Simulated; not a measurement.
# Be5Au (database structure): how the settings move a single-point run

How sensitive is a single-point run of Be5Au (database structure) to its settings? A reference run comes first, then four runs with altered input.

Computed with an electronic-structure code (reference: DFT PBE, plane waves, PAW, scalar-relativistic, no spin polarisation, unless a step's input says otherwise).

### Step 1. The structure to begin with

Symmetry: F-43m, No. 216, cubic system. The conventional cell has a = 6.073 Å, b = 6.073 Å, c = 6.073 Å, α = 90.00°, β = 90.00°, γ = 90.00°. Around Be (site symmetry 3m) lie 6 Be at 2.15 Å. Around Au (site symmetry -43m) lie 16 Be at 2.52 to 2.63 Å. Around Be (site symmetry -43m) lie 12 Be at 2.52 Å and 4 Au at 2.63 Å.

Structure file:

```
CELL_PARAMETERS angstrom
0.00000 3.03673 3.03673
3.03673 0.00000 3.03673
3.03673 3.03673 0.00000
ATOMIC_POSITIONS crystal
Be 0.62500 0.62500 0.62500
Be 0.12500 0.62500 0.62500
Be 0.62500 0.62500 0.12500
Be 0.62500 0.12500 0.62500
Au 0.00000 0.00000 0.00000
Be 0.25000 0.25000 0.25000
```

### Step 2. The reference run

Contents of input.yaml:

```yaml
crystal:
  lattice:
    - [0.0, 3.036734, 3.036734]
    - [3.036734, 0.0, 3.036734]
    - [3.036734, 3.036734, 0.0]
  atoms:
    - { symbol: Be, position: [0.625, 0.625, 0.625] }
    - { symbol: Be, position: [0.125, 0.625, 0.625] }
    - { symbol: Be, position: [0.625, 0.625, 0.125] }
    - { symbol: Be, position: [0.625, 0.125, 0.625] }
    - { symbol: Au, position: [0.0, 0.0, 0.0] }
    - { symbol: Be, position: [0.25, 0.25, 0.25] }
  symmetry: { tolerance: 0.0003 }
kpoints:
  mp_grid: { grid: [5, 5, 5], shift: [0, 0, 0] }
magnetization:
  spin_polarized: false
scf:
  occupations: { method: fermi_dirac }
hamiltonian:
  pseudopotentials: { kind: paw }
  xc: pbe
basis:
  ecutwfc: 420
output:
  forces: true
  stress: true
  eigenvalues: true
```

Run with:

```bash
$ dft run input.yaml --threads 1 --pin off --max-ram 2560MiB --backend cpu --events-out ev --progress --plain --runs-dir out
```

### Step 3. Changing settings: xc rpbe

Edit input.yaml of step 2 so:

```diff
@@ -21,3 +21,3 @@
   pseudopotentials: { kind: paw }
-  xc: pbe
+  xc: rpbe
 basis:
```

### Step 4. Changing settings: starting moments, spin_polarized true, scf.algorithm direct_min, ecutwfc 500 eV

Contents of input.yaml:

```yaml
crystal:
  lattice:
    - [0.0, 3.036734, 3.036734]
    - [3.036734, 0.0, 3.036734]
    - [3.036734, 3.036734, 0.0]
  atoms:
    - { symbol: Be, position: [0.625, 0.625, 0.625], spin: 2.0 }
    - { symbol: Be, position: [0.125, 0.625, 0.625], spin: 2.0 }
    - { symbol: Be, position: [0.625, 0.625, 0.125], spin: 3.0 }
    - { symbol: Be, position: [0.625, 0.125, 0.625], spin: 1.0 }
    - { symbol: Au, position: [0.0, 0.0, 0.0], spin: 2.0 }
    - { symbol: Be, position: [0.25, 0.25, 0.25], spin: 1.0 }
  symmetry: { tolerance: 0.0003 }
kpoints:
  mp_grid: { grid: [5, 5, 5], shift: [0, 0, 0] }
magnetization:
  spin_polarized: true
scf:
  occupations: { method: fermi_dirac }
  algorithm: direct_min
hamiltonian:
  pseudopotentials: { kind: paw }
  xc: pbe
basis:
  ecutwfc: "500 eV"
output:
  forces: true
  stress: true
  eigenvalues: true
  write_density: true
  write_potential: true
  elf: true
  volumetric_format: npy
```

### Step 5. Changed: symmetry.detect false, xc r2scan, tolerance left out

Edit input.yaml of step 2 so:

```diff
@@ -12,3 +12,3 @@
     - { symbol: Be, position: [0.25, 0.25, 0.25] }
-  symmetry: { tolerance: 0.0003 }
+  symmetry: { detect: false }
 kpoints:
@@ -21,3 +21,3 @@
   pseudopotentials: { kind: paw }
-  xc: pbe
+  xc: r2scan
 basis:
@@ -28 +28,5 @@
   eigenvalues: true
+  write_density: true
+  write_potential: true
+  elf: true
+  volumetric_format: npy
```

### Step 6. Variant: lower_state_search off

Edit input.yaml of step 2 so:

```diff
@@ -19,2 +19,3 @@
   occupations: { method: fermi_dirac }
+  lower_state_search: "off"
 hamiltonian:
@@ -28 +29,5 @@
   eigenvalues: true
+  write_density: true
+  write_potential: true
+  elf: true
+  volumetric_format: npy
```

Before running it: what results should come out? Wanted: for each run, ending; energy change; pressure; gap; force.

As calculated:

```tsv
run	ending	energy change	pressure (GPa)	gap (eV)	force (eV/Å)	cycles	time
reference	converged	0	2.8	0.00	0.07	6	1.3 s
1: xc rpbe	converged	not comparable	6.0	0.00	0.08	6	1.4 s
2: starting moments, spin_polarized true, scf.algorithm direct_min, ecutwfc 500 eV	converged	-0.4 meV/atom	2.8	0.00	0.07	14	66 s
3: symmetry.detect false, xc r2scan, tolerance left out	converged	not comparable	1.7	0.00	0.05	7	18 s
4: lower_state_search off	converged	0.0 meV/atom	2.8	0.00	0.07	6	1.7 s
```

Times don't compare one to one where runs were asked for different outputs or read a saved state (see the inputs); cycles may leave out searches for a lower state.

Residual by cycle in the longest SCF loop of each run; runs are numbered as in the table. The quantity is the density residual dr2, in eV.

```tsv
cycle	reference	run 1	run 2	run 3	run 4
1	0.00145	0.00247	38.2	0.0663	0.00145
2	8.8e-5	2.2e-4	3.92	0.0431	8.8e-5
3	5.1e-6	1.5e-5	0.39	0.00145	5.1e-6
5	3.5e-9	9.7e-9	0.0455	3.3e-5	3.5e-9
6	6.8e-11	5.4e-10	0.0273	4.9e-7	6.8e-11
7	-	-	3.0e-4	2.5e-8	-
8	-	-	1.1e-4	-	-
9	-	-	8.1e-4	-	-
10	-	-	1.9e-5	-	-
12	-	-	1.6e-9	-	-
13	-	-	2.0e-11	-	-
14	-	-	2.0e-11	-	-
```

What this shows: Of the converged runs whose energies compare with the reference's, «starting moments, spin_polarized true, scf.algorithm direct_min, ecutwfc 500 eV» moves the energy most (-0.4 meV/atom) and «lower_state_search off» least (0.0 meV/atom). Run 3 ran under the cutoff that the potentials recommend, as the log warns, so basis error is mixed into its values.

Caveats on the reference run: its mesh is coarse for a cell with so small a gap or none.

Run times: 5 timed runs behind this (inputs of 6 atoms) took 1.3 to 66 s of wall time each (median 1.7 s), on one thread of Arm Neoverse V1. The hosts were shared with other jobs. The program was a development build.
